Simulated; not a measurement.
# LiFeAs (P4/nmm): from the first guess to the electronic structure, part 2 of 2

Task: find the zero-pressure cell of LiFeAs (P4/nmm) and describe its electrons.

DFT PBE, scalar-relativistic, plane waves, PAW. Spin polarisation is switched off on purpose; where the compound carries moments, volume, stiffness and gap are then not the real material's.

## Step 4: A single point with the electronic structure

input.yaml

```yaml
crystal:
  lattice:
    - [3.7827817446, 0.0, 0.0]
    - [0.0, 3.7827817446, 0.0]
    - [0.0, 0.0, 6.1098965979]
  atoms:
    - { symbol: Li, position: [0.5, 0.0, 0.6665770385] }
    - { symbol: Li, position: [0.0, 0.5, 0.3334229615] }
    - { symbol: Fe, position: [0.0, 0.0, 0.0] }
    - { symbol: Fe, position: [0.5, 0.5, 0.0] }
    - { symbol: As, position: [0.5, 0.0, 0.2239621354] }
    - { symbol: As, position: [0.0, 0.5, 0.7760378646] }
basis:
  ecutwfc: 420
  ecutrho_ratio: 4
kpoints:
  mp_grid: { grid: [10, 10, 6] }
  band_path:
    path:
      - [[0.0, 0.0, 0.0], [0.0, 0.5, 0.0], [0.5, 0.5, 0.0], [0.0, 0.0, 0.0], [0.0, 0.0, 0.5], [0.0, 0.5, 0.5], [0.5, 0.5, 0.5], [0.0, 0.0, 0.5]]
      - [[0.0, 0.5, 0.0], [0.0, 0.5, 0.5]]
      - [[0.5, 0.5, 0.0], [0.5, 0.5, 0.5]]
    npoints: 14
hamiltonian:
  xc: pbe
scf:
  occupations: { method: gaussian, width: 0.05 }
  n_extra_bands: 24
output:
  forces: true
  stress: true
  eigenvalues: true
  populations: true
  dos: { projected: true, de: 0.02, nscf_kmesh: { grid: [15, 15, 9] } }
  bader: true
```

The run is started by

```sh
$ dft run input.yaml --threads 2 --pin off --max-ram 5120MiB --backend cpu --events-out ev --progress --plain --runs-dir out
```

Standard output:

```text
Warning: RAYON_NUM_THREADS=2 ignored (pool sized by the plan → 2); use --threads N
scf.n_extra_bands = 24 over 34 filled bands (N_el = 68.0): the run solves 58 bands
Engine: dft, aarch64-unknown-linux-gnu
Pseudopotentials: kind: paw
Pseudopotential: Li, paw, valence charge 3, recommended cutoff 420 eV (normal), Li.paw
Pseudopotential: Fe, paw, valence charge 16, recommended cutoff 420 eV (normal), Fe.paw
Pseudopotential: As, paw, valence charge 15, recommended cutoff 420 eV (normal), As.paw
Functional definition: PBE
  parameter kappa = 0.804
  parameter beta = 0.06672455060314922
  exchange = pbe_x(kappa = kappa, mu = beta*pi^2/3)
  correlation = pbe_c(beta = beta)
Crystal: 6 atoms, lattice volume = 87.429 Å³
Basis set: ecut = 420 eV, 1693 PW (Γ), exchange–correlation on 54×54×90 points (8 copies of the dense FFT grid, shifted against one another)
Bands: 58, of which v1, the nominal top of the filled ones, is band 34 counted from 1 (33 counted from 0)
Symmetry: 16 space group operations
Space group: P4/nmm (ITA 129), of the structure as read, at distance tolerance 4.4e-5 Å
k-points: 84 of 600
Non-local potential: Li, projectors of the file, l = 0: 3, l = 1: 2, l = 2: 1
Non-local potential: Fe, projectors of the file, l = 0: 3, l = 1: 2, l = 2: 3, l = 3: 1
Non-local potential: As, projectors of the file, l = 0: 2, l = 1: 2, l = 2: 3, l = 3: 1
PAW form: soft (Blöchl's): semilocal exchange-correlation on the pseudo side does not see the compensation charge
PAW one-centre angular grid: Li, 110 points (default); XC on 64 Gauss nodes
PAW one-centre angular grid: Fe, 590 points (default); XC on 64 Gauss nodes
PAW one-centre angular grid: As, 590 points (default); XC on 64 Gauss nodes
Initial density: superposition of atomic densities (neutral atoms: chi_scale 0, normalization atom), corrected by the library's trained network
Initial wavefunctions: pseudopotential atomic-orbital guess
Functional: x = pbe(κ = 0.804, μ = 0.2195149727645171), c = pbe(β = 0.06672455060314922)
SCF iter   1: F=—  HF=-19085.271422 eV  |F-HF|=—  |Δ(HF+E_count)|=         —  Δρ=3.17e-3  dr2=7.12e-3  ethr=1.77e-3  ⟨swp⟩=5.8  Hψ=19850  notcnv=0  defer=564
preconditioner: auto → LDOS  [metal: Δε(μ)=0.017 eV  Ē_g=12.803 eV  σ=0.050 eV  W_gap=0.19  n_scr=28 (ndim 8)  ℏωp=21.0 eV  f_vac=0.032  D(μ)=2.83/eV (n_scr^D=20)  β→1.0]
SCF iter   2: F=—  HF=-19085.273120 eV  |F-HF|=—  |Δ(HF+E_count)|=   1.70e-3  Δρ=5.14e-3  dr2=2.18e-2  ethr=1.05e-5  ⟨swp⟩=2.0  Hψ=7209  notcnv=0  defer=1454
SCF iter   3: F=—  HF=-19085.271092 eV  |F-HF|=—  |Δ(HF+E_count)|=   2.03e-3  Δρ=1.46e-3  dr2=1.76e-3  ethr=1.05e-5  ⟨swp⟩=2.0  Hψ=4696  notcnv=0  defer=1454
SCF iter   4: F=—  HF=-19085.270903 eV  |F-HF|=—  |Δ(HF+E_count)|=   1.89e-4  Δρ=1.84e-4  dr2=3.09e-5  ethr=2.58e-6  ⟨swp⟩=1.9  Hψ=3752  notcnv=0  defer=1454
SCF iter   5: F=—  HF=-19085.270850 eV  |F-HF|=—  |Δ(HF+E_count)|=   5.35e-5  Δρ=1.64e-5  dr2=1.81e-7  ethr=4.55e-8  ⟨swp⟩=2.0  Hψ=5252  notcnv=0  defer=1454
SCF iter   6: F=-19085.270850 eV  HF=-19085.270850 eV  |F-HF|=2.76e-8  |Δ(HF+E_count)|=   3.99e-8  Δρ=7.21e-6  dr2=3.40e-8  ethr=1.47e-10  ⟨swp⟩=11.3  Hψ=28124  notcnv=0
SCF 1 converged in 6 iterations: F = -19085.270850 eV  dr2 = 3.40e-8
NSCF: frozen V_eff on 129 k-points
NSCF: frozen V_eff on 180 k-points
SCF converged after 6 iterations
Free energy (F): -19085.270850 eV
Harris-Foulkes:  -19085.270850 eV  (|F-HF|=2.76e-8)
Internal energy: -19085.267458 eV  (E = F + TS)
E sigma→0 (E₀):  -19085.269154 eV
Entropy (-TS):   -0.003392 eV (-0.565 meV/atom)
Fermi energy:    10.827901 eV
--- Per-component energies (eV) ---
  E_band       = -1233.431199
  E_kinetic    = 965.066415
  E_local      = -11621.717655  (includes V_loc(G=0)·N_el)
  E_nonlocal   = -972.235790
  E_hartree    = 5526.170161
  E_xc         = -419.359509
  E_vxc        = -494.959625  (∫ρ·V_xc dr)
  E_paw        = -6446.284810  (= ΣΔE_a)
  E_vpaw       = -161.906332  (= ΣTr[D̂ρ^β])
  E_aug_tail   = 0.001868  (compensation charges beyond the density's cutoff)
  E_ewald      = -6116.908137
  E_smearing   = -0.003392  (= −TS)
  E_closure    = -0.000000  (closes the sum)
  Σ components = -19085.270850   (vs F -19085.270850, Δ=0.00e0)
--- Forces (eV/Å), atoms counted from 1 ---
  atom   1  Li     0.00000000     0.00000000    -0.00019193
  atom   2  Li     0.00000000     0.00000000     0.00019193
  atom   3  Fe     0.00000000     0.00000000    -0.00000000
  atom   4  Fe     0.00000000     0.00000000     0.00000000
  atom   5  As     0.00000000     0.00000000    -0.00095774
  atom   6  As     0.00000000     0.00000000     0.00095774
  max |Σ_I F_I| component: 1.67e-16 eV/Å
--- Stress (GPa, compression-positive) ---
        0.026416       0.000000       0.000000
        0.000000       0.026416       0.000000
        0.000000       0.000000      -0.028749
  P = ⅓ Tr σ = 0.0080 GPa (0.080 kbar)
--- Band table (eV; the first three rows and the last of 84) ---
  k-point 0: bands = ["-75.6494", "-75.6242", "-41.8538", "-41.8538", "-41.7360", "-41.7360", "-41.6563", "-41.6284", "-35.3261", "-35.3216", "-24.5479", "-24.5448", "-24.5356", "-24.5344", "-24.5269", "-24.5269", "-24.5268", "-24.5268", "-24.5107", "-24.5106", "-1.7244", "-0.1866", "5.3175", "6.8021", "7.4653", "7.4653", "8.4365", "8.4365", "8.4469", "9.9984", "10.1474", "10.9118", "10.9118", "11.0357", "11.7717", "12.5359", "13.9778", "13.9778", "14.0930", "15.8603", "15.9543", "16.7713", "16.8699", "16.8699", "18.5644", "20.1897", "20.4977", "20.4977", "21.5764", "22.3153", "22.3153", "22.7424", "23.4101", "24.0091", "26.1386", "26.1386", "26.2325", "28.0977"]
  k-point 1: bands = ["-75.6494", "-75.6242", "-41.8538", "-41.8538", "-41.7360", "-41.7360", "-41.6563", "-41.6284", "-35.3261", "-35.3216", "-24.5478", "-24.5448", "-24.5355", "-24.5344", "-24.5270", "-24.5270", "-24.5267", "-24.5267", "-24.5107", "-24.5105", "-1.6873", "-0.2653", "5.4808", "6.7767", "7.4288", "7.4288", "8.4471", "8.4970", "8.4970", "10.0179", "10.1614", "10.9379", "10.9379", "11.0356", "11.7717", "11.9968", "13.7297", "13.7297", "14.5670", "15.8231", "15.8586", "16.7907", "17.2699", "17.2699", "18.3572", "20.1819", "20.5052", "20.5052", "21.9472", "22.0233", "22.0233", "22.8873", "23.3099", "24.1048", "26.3430", "26.3430", "26.9447", "26.9447"]
  k-point 2: bands = ["-75.6494", "-75.6242", "-41.8538", "-41.8538", "-41.7360", "-41.7360", "-41.6563", "-41.6284", "-35.3260", "-35.3217", "-24.5478", "-24.5448", "-24.5355", "-24.5345", "-24.5270", "-24.5270", "-24.5267", "-24.5267", "-24.5108", "-24.5105", "-1.6013", "-0.4305", "5.8590", "6.6895", "7.3655", "7.3655", "8.4473", "8.6095", "8.6095", "10.0956", "10.1901", "11.0008", "11.0008", "11.0354", "11.1786", "11.7717", "13.3106", "13.3106", "15.2415", "15.5926", "15.8363", "16.8150", "18.1561", "18.1561", "18.2254", "19.5433", "20.1459", "20.1459", "21.8813", "21.8813", "22.8538", "23.1626", "24.1079", "24.2424", "24.9248", "24.9248", "27.5416", "28.0638"]
  k-point 83: bands = ["-75.6366", "-75.6366", "-41.8696", "-41.8696", "-41.7244", "-41.7244", "-41.6416", "-41.6416", "-35.3228", "-35.3228", "-24.5427", "-24.5427", "-24.5359", "-24.5359", "-24.5300", "-24.5300", "-24.5272", "-24.5272", "-24.5089", "-24.5089", "0.1554", "0.1554", "5.5277", "5.5277", "7.0366", "7.0366", "8.3855", "8.3855", "8.8911", "8.8911", "9.2182", "9.2182", "10.1307", "10.1307", "10.6918", "10.6918", "12.1216", "12.1216", "16.2575", "16.2575", "16.5348", "16.5348", "17.3359", "17.3359", "18.3099", "18.3099", "23.3183", "23.3183", "24.6694", "24.6694", "26.6314", "26.6314", "27.1719", "27.1719", "27.5994", "27.5994", "29.4682", "29.4682"]
--- Löwdin populations: 6 sites ---
  site symbol       q [e]
     0     Li      2.4089
     1     Li      2.4089
     2     Fe     15.7387
     3     Fe     15.7387
     4     As     15.5364
     5     As     15.5364
  spilling = 0.009294 (of n_electrons = 68.000000)
--- Bader charges: 6 sites ---
  site symbol  charge [e]  shift [e]
     0     Li      0.8542     0.0006
     1     Li      0.8542     0.0006
     2     Fe      0.0646     0.0028
     3     Fe      0.0646     0.0028
     4     As     -0.9188     0.0022
     5     As     -0.9189     0.0022
  estimated error of the sums over rays = 4.0e-4 e
```

It took 70 s on 2 threads of Arm Neoverse V2, shared host; peak memory 0.77 GiB.

Read off: volume 14.572 Å³/atom, pressure 0.01 GPa, no gap.

From the band file, the three levels under and over the Fermi level at the path's corners (eV, zero at the Fermi level):

```csv
point,filled,empty
Γ,-2.38 -0.83 -0.68,0.08 0.08 0.21
X,-0.92 -0.62 -0.62,0.72 0.72 2.14
M,-0.50 -0.14 -0.14,0.97 0.97 3.69
Z,-0.62 -0.62 -0.08,0.21 0.21 0.21
R,-1.08 -0.74 -0.74,1.64 1.64 2.33
A,-0.70 -0.14 -0.14,1.29 1.29 5.43
```

Bands that cross the Fermi level on the path (counted from 0), with the number of crossings: 31: 3, 32: 4, 33: 4, 34: 4, 35: 4.

Counts of states by energy window, in eV from the Fermi level:

```csv
from,to,total,Fe 3d,As 4p
-7,-6,0.00,0.00,0.00
-6,-5,1.43,0.21,0.86
-5,-4,2.68,0.57,1.52
-4,-3,4.77,1.71,2.75
-3,-2,3.61,1.63,1.82
-2,-1,4.02,3.44,0.21
-1,0,7.28,6.49,0.42
0,1,2.85,1.89,0.60
1,2,4.04,2.42,1.16
2,3,1.30,0.50,0.65
3,4,0.66,0.06,0.06
4,5,2.42,0.18,0.19
5,6,2.49,0.18,0.17
```

The projection uses the shells of the potentials' files: it has no valence p orbitals on Li, Fe, so such weight is missing from the shares.

## Step 5: Summary of results

What follows sums up all 2 parts. Changes of volume or cell count from the first structure of part 1.

| quantity | value |
| --- | --- |
| space group | P4/nmm (No. 129) |
| conventional cell | a = 3.783 Å, b = 3.783 Å, c = 6.110 Å, α = 90.00°, β = 90.00°, γ = 90.00° |
| volume | 14.572 Å³/atom |
| pressure | 0.01 GPa |
| gap | none (metal) |
| states at the Fermi level | about 4 per eV per cell |
| Bader charges | Li +0.85; Fe +0.06; As -0.92 e |

In words: From the first run shown, the volume went from 14.94 to 14.57 Å³/atom (-2.5 %) in one relaxation, where the pressure is zero within 0.01 GPa. There is no gap at this level of theory; the largest share of the states at the Fermi level is Fe 3d (91 % of the projected weight). Li gives up the most charge, +0.85 e by Bader's partition. A measured lattice constant a of LiFeAs is 3.7701 Å (powder; “One-sign order parameter in iron based superconductor”, 2011, arxiv:1110.6922); the calculated 3.783 Å misses it by +0.3 %. 3 values of this kind are on record (3.768 to 3.77657 Å); this one was drawn at random among those near their median, those with a stated uncertainty first. The calculation is for 0 K without zero-point motion. Against the measured lattice constant c of LiFeAs, 6.3512 Å (powder; “One-sign order parameter in iron based superconductor”, 2011, arxiv:1110.6922), the calculated 6.110 Å is off by -3.8 %. 4 values of this kind are on record (6.339 to 6.35679 Å); this one was drawn at random among those near their median, those with a stated uncertainty first. Spin polarisation wasn't allowed in this run.
